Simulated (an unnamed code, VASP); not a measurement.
**CuI (Marshite) in VASP and in the unnamed code**

File INCAR:

```
SYSTEM = CuI
PREC     = Accurate       ! precision mode
ENCUT    = 520            ! plane-wave cutoff, eV
EDIFF    = 1E-7           ! SCF threshold, eV
ISMEAR   = 0              ! smearing method
SIGMA    = 0.01           ! smearing width, eV
LREAL    = .False.        ! projectors in reciprocal space
LASPH    = .True.         ! aspherical terms in the spheres
NELM     = 100            ! most SCF steps
ALGO     = Normal         ! electronic algorithm
ISIF     = 2              ! what is computed and relaxed
LWAVE    = .False.        ! write WAVECAR
LCHARG   = .False.        ! write CHGCAR
GGA      = CA             ! functional
NBANDS   = 16             ! bands
```

File KPOINTS:

```
Automatic mesh
0
Gamma
  3 3 3
  0 0 0
```

Contents of POSCAR:

```
CuI
1.0
    0.0000000000      3.0315000000      3.0315000000
    3.0315000000      0.0000000000      3.0315000000
    3.0315000000      3.0315000000      0.0000000000
Cu I
1 1
Direct
    0.2500000000      0.2500000000      0.2500000000
    0.0000000000      0.0150000000      0.0000000000
```

Input for the unnamed code:

```yaml
crystal:
  lattice:
    - [0.0, 3.0315, 3.0315]
    - [3.0315, 0.0, 3.0315]
    - [3.0315, 3.0315, 0.0]
  atoms:
    - { symbol: Cu, position: [0.25, 0.25, 0.25] }
    - { symbol: I, position: [0.0, 0.015, 0.0] }
accuracy: medium
basis:
  ecutwfc: 530.0
kpoints:
  mp_grid:
    grid: [3, 3, 3]
    shift: [0.0, 0.0, 0.0]
hamiltonian:
  xc: lda
scf:
  n_extra_bands: 2
  convergence:
    dr2_threshold: 1.0e-05
  lower_state_search: light
  occupations:
    method: fixed
output:
  forces: true
```

Alike in both runs: task single point; functional LDA; k mesh 3 × 3 × 3; no spin polarisation.

|  | VASP | unnamed code |
| --- | --- | --- |
| version | VASP 6.6.1 | unnamed code |
| potentials or method | VASP PAW LDA potentials, release 64 (Cu, I) | plane waves, PAW |
| plane-wave cutoff (eV) | 520 | 530 |
| occupations | gaussian, width 0.01 eV | fixed |
| valence electrons in the cell | 18 | 36 |

The unnamed code gave:

```
gap on the k mesh at the Fermi level (eV) : 0.92
rms of the force components (eV/Å)        : 0.075
```

What did VASP give for the same quantities?

gap on the k mesh at the Fermi level (eV): 0.97; rms of the force components (eV/Å): 0.077.

Atom by atom the forces differ by 0.002 eV/Å (rms over components). The two sets of potentials don't hold the same shells in valence. The unnamed code warned: «force_scf_threshold_loose».

Caveats: the k mesh is coarse (spacing up to 0.60 Å⁻¹), so the values aren't converged; spin-orbit coupling is left out, which moves the levels of the heavy elements. As with any semilocal functional, this LDA gap is likely too small.

Run times:

- unnamed code: 1.9 s of wall time on 1 thread of an Arm Neoverse V1.

Each time is that of a single run on a host shared with other jobs, which can slow it. A time includes anything else that the run computed. The unnamed code was a development build.
